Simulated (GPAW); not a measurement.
Crystal: PtS2.

```
Pt S
1.0
     3.54320    0.00000    0.00000
    -1.77160    3.06850    0.00000
     0.00000    0.00000    5.03880
Pt S
1 2
Cartesian
  0.0000 0.0000 0.0000
  1.7716 1.0228 3.8950
  0.0000 2.0457 1.1438
```

* Program: GPAW 26.7.0
* Task: relaxation of cell and atoms
* Functional: PBEsol
* Dispersion: D3(BJ)
* Potentials or basis: PAW data sets generated in the run's folder for this functional
* Cutoff: 600 eV
* Basis: pw
* k mesh: 6 × 6 × 4
* Occupations: fermi-dirac, width 0.05 eV
* Spin: no spin polarisation

At the start: pressure 3.1 GPa; volume 18.26 Å³/atom.

How do energy, volume and symmetry change on relaxing?

Over 14 steps the energy falls by 58.4 meV/atom and the volume is 16.14 Å³/atom (-11.6 %); space group P-3m1 (No. 164, to 0.05 Å).

Step by step:
```
step  energy change (eV)  largest force (eV/Å)  pressure (GPa)  volume (Å³)
   1              0.0000                0.9841            3.13        54.78
   2             -0.0277                0.7113            1.09        55.06
   3             -0.0556                0.1904           -2.47        55.40
   4             -0.0612                0.0957           -2.88        55.24
   5             -0.0819                0.1628           -3.12        53.99
   6             -0.0939                0.2080           -1.96        52.73
   7             -0.1016                0.1126           -0.15        51.68
   8             -0.1072                0.0093            1.11        51.14
   9             -0.1176                0.1826            2.58        50.39
  10             -0.1364                0.3759            4.09        49.15
  11             -0.1575                0.4107            4.41        47.68
  12             -0.1697                0.2800            2.08        48.14
  13             -0.1751                0.0544            0.23        48.40
  14             -0.1753                0.0025           -0.02        48.43
```

Final structure:
```
CELL_PARAMETERS angstrom
3.56044 0.00000 0.00000
-1.78022 3.08343 0.00000
0.00000 0.00000 4.41181
ATOMIC_POSITIONS crystal
Pt 0.00000 0.00000 0.00000
S 0.66667 0.33333 0.73064
S 0.33333 0.66667 0.26936
```

Caveat: the real-space grid changes only in steps as the cell moves; pairwise dispersion overbinds metals, which lowers pressure and volume.

Cost: the PBEsol+D3(BJ) cell relaxation behind this (3 atoms in its input) needed 4.3 min (wall time) on one thread of Arm Neoverse V2. The host was shared with other jobs.
